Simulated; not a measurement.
All numbers below come from DFT PBE, scalar-relativistic, plane waves, PAW. Cutoff 420 eV, Γ-centred meshes of about 0.25 Å⁻¹ or finer for metals and 0.3 Å⁻¹ for insulators (2π included), Gaussian smearing. No spin polarisation.

These are static total energies at zero pressure.

Compare these two cells of AlN, each relaxed at this level.

A.

```
CELL_PARAMETERS angstrom
0.00000 2.03526 2.03526
2.03526 0.00000 2.03526
2.03526 2.03526 0.00000
ATOMIC_POSITIONS crystal
Al 0.00000 0.00000 0.00000
N 0.50000 0.50000 0.50000
```

B.

```
CELL_PARAMETERS angstrom
5.62121 0.00000 0.00000
0.00000 5.62121 0.00000
0.00000 0.00000 2.99090
ATOMIC_POSITIONS crystal
Al 0.39975 0.83247 0.41078
Al 0.60025 0.16753 0.91078
Al 0.16753 0.39975 0.16078
Al 0.83247 0.60025 0.66078
N 0.62282 0.82851 0.89416
N 0.37718 0.17149 0.39416
N 0.17149 0.62282 0.64416
N 0.82851 0.37718 0.14416
```

Task: Which is lower in energy, and by how much?

Result: A is lower, by 232 meV/atom. A has the rock salt type, space group Fm-3m (No. 225), 8.4 Å³/atom and a gap of 4.44 eV on its mesh; B has space group P4_3 (No. 78), 11.8 Å³/atom and a gap of 2.66 eV. Counting N atoms around Al (those within 1.25 times the shortest such distance or 1.15 times the sum of covalent radii), A has Al 6 and B has Al 4. The denser one is the lower, and pressure would at first widen the difference. In A, around Al lie 6 N at 2.04 Å; N is surrounded by 6 Al at 2.04 Å. In B, around Al lie 4 N at 1.88–1.99 Å; N is surrounded by 4 Al at 1.88–1.99 Å. Both come from trial cells of a structure search, whose lowest cell (zinc blende type, F-43m, 10.7 Å³/atom) lies 147 meV/atom below the lower of the two. A has the structure into which a cell from COD that may be a prediction relaxes.

Kohn–Sham gaps at this level usually fall short of measured ones. Cells relaxed within their symmetry can be saddle points. Some candidate types were left out of the draw beforehand, so a known form may be missing.

Run times: 5 of the runs behind this (PBE cell relaxation; inputs of 2 to 8 atoms) needed 1.5 to 43 s of wall time each (median 2.7 s), on one thread of Arm Neoverse V1. Launch command: `dft run input.yaml --threads 1 --pin off --max-ram 2560MiB --backend cpu --events-out ev --progress --plain --runs-dir out`. The hosts were shared, and the program was a development build.
